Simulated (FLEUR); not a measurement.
Here is a FLEUR MaX-R8.1 (later development tree) calculation.

inp.xml

```xml
<?xml version="1.0" encoding="UTF-8" standalone="no"?>
<fleurInput fleurInputVersion="0.39">
   <comment>
      LuH2                                                                                                
   </comment>
   <calculationSetup>
      <cutoffs Kmax="4.2" Gmax="17.6" GmaxXC="17.6" numbands="0"/>
      <scfLoop itmax="60" minDistance="0.00001" maxIterBroyd="15" imix="Anderson" alpha="0.05" precondParam="0.0" spinf="2.0" sdNocoIR="T"/>
      <coreElectrons ctail="T" frcor="F" kcrel="0" coretail_lmax="0"/>
      <xcFunctional name="pbe" relativisticCorrections="F"/>
      <magnetism jspins="1"/>
      <soc l_soc="F" theta="0.0" phi="0.0" spav="F"/>
      <expertModes spex="0" secvar="F"/>
      <geometryOptimization l_f="T" forcealpha="1.0" forcemix="BFGS" epsdisp="0.0005" epsforce="0.0002"/>
      <ldaU l_linMix="F" mixParam="0.05" spinf="1.0"/>
   </calculationSetup>
   <cell>
      <bzIntegration valenceElectrons="27.0" mode="hist" fermiSmearingEnergy="0.00183747">
         <kPointListSelection listName="default-1"/>
         <!-- k-points included here -->
         <xi:include xmlns:xi="http://www.w3.org/2001/XInclude" href="kpts.xml"> </xi:include>
      </bzIntegration>
      <!-- symmetry operations included here -->
      <xi:include xmlns:xi="http://www.w3.org/2001/XInclude" href="sym.xml"> </xi:include>
      <bulkLattice scale="1.0">
         <bravaisMatrix>
            <row-1>    0.0000000000000000     4.7554957925558998     4.7554957925558998</row-1>
            <row-2>    4.7554957925558998     0.0000000000000000     4.7554957925558998</row-2>
            <row-3>    4.7554957925558998     4.7554957925558998     0.0000000000000000</row-3>
         </bravaisMatrix>
      </bulkLattice>
   </cell>
   <atomSpecies>
      <species name="Lutetium (Lu)" element="Lu" atomicNumber="71">
         <mtSphere radius="2.51" gridPoints="829" logIncrement="0.016"/>
         <atomicCutoffs lmax="10" lnonsphr="8"/>
         <electronConfig flipSpins="F">
            <coreConfig>(1s1/2) (2s1/2) (2p1/2) (2p3/2) (3s1/2) (3p1/2) (3p3/2) (4s1/2) (3d3/2) (3d5/2) (4p1/2) (4p3/2) (4d3/2) (4d5/2)</coreConfig>
            <valenceConfig>(5s1/2) (5p1/2) (5p3/2) (6s1/2) (4f5/2) (4f7/2) (5d3/2) (5d5/2)</valenceConfig>
            <stateOccupation state="(5d3/2)" spinUp="0.200000" spinDown="0.200000"/>
            <stateOccupation state="(5d5/2)" spinUp="0.300000" spinDown="0.300000"/>
         </electronConfig>
         <energyParameters s="6" p="6" d="5" f="4"/>
         <lo type="SCLO" l="0" n="5" eDeriv="0"/>
         <lo type="SCLO" l="1" n="5" eDeriv="0"/>
         <lo type="SCLO" l="2" n="5" eDeriv="2"/>
         <lo type="SCLO" l="3" n="4" eDeriv="2"/>
      </species>
      <species name="Hydrogen (H)" element="H" atomicNumber="1">
         <mtSphere radius="1.19" gridPoints="397" logIncrement="0.021"/>
         <atomicCutoffs lmax="8" lnonsphr="6"/>
         <electronConfig flipSpins="F">
            <coreConfig></coreConfig>
            <valenceConfig>(1s1/2)</valenceConfig>
            <stateOccupation state="(1s1/2)" spinUp="0.500000" spinDown="0.500000"/>
         </electronConfig>
         <energyParameters s="1" p="2" d="3" f="4"/>
         <lo type="SCLO" l="0" n="1" eDeriv="2"/>
         <lo type="SCLO" l="1" n="2" eDeriv="2"/>
      </species>
   </atomSpecies>
   <atomGroups>
      <atomGroup species="Lutetium (Lu)">
         <relPos label="                   1">-.0095860000 -.0058400000 .0158420000</relPos>
         <force calculate="T" relaxXYZ="TTT"/>
      </atomGroup>
      <atomGroup species="Hydrogen (H)">
         <relPos label="                   2">-.2462000000 -.2659210000 -.2298890000</relPos>
         <force calculate="T" relaxXYZ="TTT"/>
      </atomGroup>
      <atomGroup species="Hydrogen (H)">
         <relPos label="                   3">.2336150000 .2646430000 .2484990000</relPos>
         <force calculate="T" relaxXYZ="TTT"/>
      </atomGroup>
   </atomGroups>
   <output dos="F" band="F" slice="F">
      <checks vchk="F" cdinf="F"/>
      <bandDOS minEnergy="-.5*Htr" maxEnergy="0.5*Htr" sigma="0.015" storeEVData="T"/>
      <vacuumDOS vacdos="F" integ="F" star="F" nstars="0" locx1="0.0" locy1="0.0" locx2="0.0" locy2="0.0" nstm="0" tworkf="0.0"/>
      <unfoldingBand unfoldBand="F" supercellX="1" supercellY="1" supercellZ="1"/>
      <plotting iplot="0" polar="F">
         <plot TwoD="T" vec1="  1.0  0.0  0.0" vec2="  0.0  1.0  0.0" vec3="  0.0  0.0  1.0" zero="  0.0  0.0  0.0" file="plot"/>
      </plotting>
      <chargeDensitySlicing numkpt="0" minEigenval="0.0" maxEigenval="0.0" nnne="0" pallst="F"/>
      <specialOutput eonly="F"/>
      <moessbauerParams electricFieldGradient="T" isomerShift="T" coreHyperfine="T" valenceHyperfine="T"/>
      <magneticCircularDichroism mcd="F" energyLo="-10.0" energyUp="0.0"/>
   </output>
  <!-- We include the file relax.xml here to enable relaxations (see documentation) -->
  <xi:include xmlns:xi="http://www.w3.org/2001/XInclude" href="relax.xml"> <xi:fallback/> </xi:include>
</fleurInput>
```

Contents of crystal.txt:

```
LuH2
&input cartesian=F /
0.0000000000  2.5165000000  2.5165000000
2.5165000000  0.0000000000  2.5165000000
2.5165000000  2.5165000000  0.0000000000
1.8897261246
1.0 1.0 1.0

3
71 -0.0095860000  -0.0058400000  0.0158420000
1 0.7538000000  0.7340790000  0.7701110000
1 0.2336150000  0.2646430000  0.2484990000

&kpt div1=9 div2=9 div3=9 gamma=T /
```

Potentials or basis: all-electron, FLAPW.

Run with:

```console
$ inpgen -f crystal.txt -profile fastHighL
$ # inp.xml edited to the form shown
$ fleur_MPI
```

Task: Predict the band gap on the k mesh.

Result: None (metal or under the smearing width).

Task: Estimate the largest force.

Result: 0.333 eV/Å.

Core levels (eV from the Fermi level):
| atom | levels |
| --- | --- |
| 1 Lu | 1s1/2 -63160.3, 2s1/2 -10740.8, 2p1/2 -10250.4, 2p3/2 -9132.7, 3s1/2 -2430.5, 3p1/2 -2213.8, 3p3/2 -1975.4, 4s1/2 -480.2, 3d3/2 -1608.2, 3d5/2 -1556.1, 4p1/2 -392.0, 4p3/2 -337.7, 4d3/2 -192.8, 4d5/2 -182.9 |

Spin-orbit coupling is left out, which matters for the levels of Lu.

Run time: the PBE single point behind this (3 atoms in its input) took 28 min of wall time on one thread of Arm Neoverse V1. Command: `inpgen -f crystal.txt -profile fastHighL; fleur_MPI`. The host was shared, so the time is rough.
